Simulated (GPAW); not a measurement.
Wanted: an ASE script for a GPAW 26.7.0 run.

```yaml
Task: equation of state
Functional: RPBE
Potentials_or_basis: the program's PAW data sets (release 1.2.1) made for this functional
Cutoff: 600 eV
Basis: pw
k_mesh: 6 × 6 × 6
Occupations: fermi-dirac, width 0.05 eV
Spin: no spin polarisation
Maxiter: 150
Eos_scales: "[0.94, 0.96, 0.98, 1.0, 1.02, 1.04, 1.06]"
```

The structure of Sn lies in Sn.cif:

```cif
data_Sn
_cell_length_a 6.46668560
_cell_length_b 6.46668560
_cell_length_c 6.46668560
_cell_angle_alpha 90.00000000
_cell_angle_beta 90.00000000
_cell_angle_gamma 90.00000000
_space_group_name_H-M_alt 'Fd-3m'
_space_group_name_Hall 'F 4d 2 3 -1d'
_space_group_IT_number 227
loop_
_space_group_symop_operation_xyz
'x,y,z'
'-y+1/4,x+1/4,z+1/4'
'-x,-y+1/2,z+1/2'
'y+3/4,-x+1/4,z+3/4'
'x,-y,-z'
'-y+1/4,-x+3/4,-z+3/4'
'-x,y+1/2,-z+1/2'
'y+3/4,x+3/4,-z+1/4'
'z,x,y'
'z+1/4,-y+1/4,x+1/4'
'z+1/2,-x,-y+1/2'
'z+3/4,y+3/4,-x+1/4'
'-z,x,-y'
'-z+3/4,-y+1/4,-x+3/4'
'-z+1/2,-x,y+1/2'
'-z+1/4,y+3/4,x+3/4'
'y,z,x'
'x+1/4,z+1/4,-y+1/4'
'-y+1/2,z+1/2,-x'
'-x+1/4,z+3/4,y+3/4'
'-y,-z,x'
'-x+3/4,-z+3/4,-y+1/4'
'y+1/2,-z+1/2,-x'
'x+3/4,-z+1/4,y+3/4'
'-x+1/4,-y+1/4,-z+1/4'
'y,-x,-z'
'x+1/4,y+3/4,-z+3/4'
'-y+1/2,x,-z+1/2'
'-x+1/4,y+1/4,z+1/4'
'y,x+1/2,z+1/2'
'x+1/4,-y+3/4,z+3/4'
'-y+1/2,-x+1/2,z'
'-z+1/4,-x+1/4,-y+1/4'
'-z,y,-x'
'-z+3/4,x+1/4,y+3/4'
'-z+1/2,-y+1/2,x'
'z+1/4,-x+1/4,y+1/4'
'z+1/2,y,x+1/2'
'z+3/4,x+1/4,-y+3/4'
'z,-y+1/2,-x+1/2'
'-y+1/4,-z+1/4,-x+1/4'
'-x,-z,y'
'y+3/4,-z+3/4,x+1/4'
'x,-z+1/2,-y+1/2'
'y+1/4,z+1/4,-x+1/4'
'x+1/2,z+1/2,y'
'-y+3/4,z+3/4,x+1/4'
'-x+1/2,z,-y+1/2'
'x,y+1/2,z+1/2'
'-y+1/4,x+3/4,z+3/4'
'-x,-y,z'
'y+3/4,-x+3/4,z+1/4'
'x,-y+1/2,-z+1/2'
'-y+1/4,-x+1/4,-z+1/4'
'-x,y,-z'
'y+3/4,x+1/4,-z+3/4'
'z,x+1/2,y+1/2'
'z+1/4,-y+3/4,x+3/4'
'z+1/2,-x+1/2,-y'
'z+3/4,y+1/4,-x+3/4'
'-z,x+1/2,-y+1/2'
'-z+3/4,-y+3/4,-x+1/4'
'-z+1/2,-x+1/2,y'
'-z+1/4,y+1/4,x+1/4'
'y,z+1/2,x+1/2'
'x+1/4,z+3/4,-y+3/4'
'-y+1/2,z,-x+1/2'
'-x+1/4,z+1/4,y+1/4'
'-y,-z+1/2,x+1/2'
'-x+3/4,-z+1/4,-y+3/4'
'y+1/2,-z,-x+1/2'
'x+3/4,-z+3/4,y+1/4'
'-x+1/4,-y+3/4,-z+3/4'
'y,-x+1/2,-z+1/2'
'x+1/4,y+1/4,-z+1/4'
'-y+1/2,x+1/2,-z'
'-x+1/4,y+3/4,z+3/4'
'y,x,z'
'x+1/4,-y+1/4,z+1/4'
'-y+1/2,-x,z+1/2'
'-z+1/4,-x+3/4,-y+3/4'
'-z,y+1/2,-x+1/2'
'-z+3/4,x+3/4,y+1/4'
'-z+1/2,-y,x+1/2'
'z+1/4,-x+3/4,y+3/4'
'z+1/2,y+1/2,x'
'z+3/4,x+3/4,-y+1/4'
'z,-y,-x'
'-y+1/4,-z+3/4,-x+3/4'
'-x,-z+1/2,y+1/2'
'y+3/4,-z+1/4,x+3/4'
'x,-z,-y'
'y+1/4,z+3/4,-x+3/4'
'x+1/2,z,y+1/2'
'-y+3/4,z+1/4,x+3/4'
'-x+1/2,z+1/2,-y'
'x+1/2,y,z+1/2'
'-y+3/4,x+1/4,z+3/4'
'-x+1/2,-y+1/2,z'
'y+1/4,-x+1/4,z+1/4'
'x+1/2,-y,-z+1/2'
'-y+3/4,-x+3/4,-z+1/4'
'-x+1/2,y+1/2,-z'
'y+1/4,x+3/4,-z+3/4'
'z+1/2,x,y+1/2'
'z+3/4,-y+1/4,x+3/4'
'z,-x,-y'
'z+1/4,y+3/4,-x+3/4'
'-z+1/2,x,-y+1/2'
'-z+1/4,-y+1/4,-x+1/4'
'-z,-x,y'
'-z+3/4,y+3/4,x+1/4'
'y+1/2,z,x+1/2'
'x+3/4,z+1/4,-y+3/4'
'-y,z+1/2,-x+1/2'
'-x+3/4,z+3/4,y+1/4'
'-y+1/2,-z,x+1/2'
'-x+1/4,-z+3/4,-y+3/4'
'y,-z+1/2,-x+1/2'
'x+1/4,-z+1/4,y+1/4'
'-x+3/4,-y+1/4,-z+3/4'
'y+1/2,-x,-z+1/2'
'x+3/4,y+3/4,-z+1/4'
'-y,x,-z'
'-x+3/4,y+1/4,z+3/4'
'y+1/2,x+1/2,z'
'x+3/4,-y+3/4,z+1/4'
'-y,-x+1/2,z+1/2'
'-z+3/4,-x+1/4,-y+3/4'
'-z+1/2,y,-x+1/2'
'-z+1/4,x+1/4,y+1/4'
'-z,-y+1/2,x+1/2'
'z+3/4,-x+1/4,y+3/4'
'z,y,x'
'z+1/4,x+1/4,-y+1/4'
'z+1/2,-y+1/2,-x'
'-y+3/4,-z+1/4,-x+3/4'
'-x+1/2,-z,y+1/2'
'y+1/4,-z+3/4,x+3/4'
'x+1/2,-z+1/2,-y'
'y+3/4,z+1/4,-x+3/4'
'x,z+1/2,y+1/2'
'-y+1/4,z+3/4,x+3/4'
'-x,z,-y'
'x+1/2,y+1/2,z'
'-y+3/4,x+3/4,z+1/4'
'-x+1/2,-y,z+1/2'
'y+1/4,-x+3/4,z+3/4'
'x+1/2,-y+1/2,-z'
'-y+3/4,-x+1/4,-z+3/4'
'-x+1/2,y,-z+1/2'
'y+1/4,x+1/4,-z+1/4'
'z+1/2,x+1/2,y'
'z+3/4,-y+3/4,x+1/4'
'z,-x+1/2,-y+1/2'
'z+1/4,y+1/4,-x+1/4'
'-z+1/2,x+1/2,-y'
'-z+1/4,-y+3/4,-x+3/4'
'-z,-x+1/2,y+1/2'
'-z+3/4,y+1/4,x+3/4'
'y+1/2,z+1/2,x'
'x+3/4,z+3/4,-y+1/4'
'-y,z,-x'
'-x+3/4,z+1/4,y+3/4'
'-y+1/2,-z+1/2,x'
'-x+1/4,-z+1/4,-y+1/4'
'y,-z,-x'
'x+1/4,-z+3/4,y+3/4'
'-x+3/4,-y+3/4,-z+1/4'
'y+1/2,-x+1/2,-z'
'x+3/4,y+1/4,-z+3/4'
'-y,x+1/2,-z+1/2'
'-x+3/4,y+3/4,z+1/4'
'y+1/2,x,z+1/2'
'x+3/4,-y+1/4,z+3/4'
'-y,-x,z'
'-z+3/4,-x+3/4,-y+1/4'
'-z+1/2,y+1/2,-x'
'-z+1/4,x+3/4,y+3/4'
'-z,-y,x'
'z+3/4,-x+3/4,y+1/4'
'z,y+1/2,x+1/2'
'z+1/4,x+3/4,-y+3/4'
'z+1/2,-y,-x+1/2'
'-y+3/4,-z+3/4,-x+1/4'
'-x+1/2,-z+1/2,y'
'y+1/4,-z+1/4,x+1/4'
'x+1/2,-z,-y+1/2'
'y+3/4,z+3/4,-x+1/4'
'x,z,y'
'-y+1/4,z+1/4,x+1/4'
'-x,z+1/2,-y+1/2'
loop_
_atom_site_label
_atom_site_type_symbol
_atom_site_symmetry_multiplicity
_atom_site_Wyckoff_symbol
_atom_site_fract_x
_atom_site_fract_y
_atom_site_fract_z
_atom_site_occupancy
Sn1 Sn 8 a 0.2500000000 0.2500000000 0.2500000000 1
```

This isn't the form of Sn at room conditions, which is tetragonal (white tin).

The input as run:

run.py

```python
import spglib
from ase import Atoms
from ase.eos import EquationOfState
from ase.io import Trajectory, read
from ase.units import GPa
from gpaw import GPAW, PW

atoms = read('Sn.cif')
cell, positions, numbers = spglib.find_primitive(
    (atoms.cell[:], atoms.get_scaled_positions(), atoms.numbers), symprec=1e-4)
atoms = Atoms(numbers, cell=cell, scaled_positions=positions, pbc=True)

traj = Trajectory('eos.traj', 'w')
volumes, energies = [], []
for x in [0.94, 0.96, 0.98, 1.0, 1.02, 1.04, 1.06]:
    a = atoms.copy()
    a.set_cell(atoms.cell * x**(1 / 3), scale_atoms=True)
    calc = GPAW(mode=PW(600),
                xc='RPBE',
                kpts={'size': (6, 6, 6), 'gamma': True},
                occupations={'name': 'fermi-dirac', 'width': 0.05},
                nbands=24,
                convergence={'density': 1e-05, 'energy': 1e-05},
                maxiter=150,
                txt=f'eos-{x:.2f}.txt')
    a.calc = calc
    energies.append(a.get_potential_energy(force_consistent=True))
    volumes.append(a.get_volume())
    p = -a.get_stress()[:3].mean() / GPa
    calc.write(f'eos-{x:.2f}.gpw')
    traj.write(a)
    print(f'{x:.2f} {volumes[-1]:10.4f} A^3 {energies[-1]:14.6f} eV {p:9.3f} GPa', flush=True)

v0, e0, B = EquationOfState(volumes, energies, eos='birchmurnaghan').fit()
print(f'V0 = {v0:.4f} A^3, E0 = {e0:.6f} eV, B0 = {B / GPa:.2f} GPa')
```

Potentials or basis: the program's PAW data sets (release 1.2.1) made for this functional, pw.

Launch:

```console
$ OMP_NUM_THREADS=1 python run.py
```

It gave:

```yaml
Equilibrium_volume: "37.98 Å³/atom (rough: see the caveat)"
Bulk_modulus: 33 GPa (rough)
```

Caveat: the minimum lies near or beyond the end of the volumes run.

Wall time 94 s on 1 thread of Intel(R) Xeon(R) Platinum 8488C (Sapphire Rapids) (shared host), peak memory 0.27 GiB.
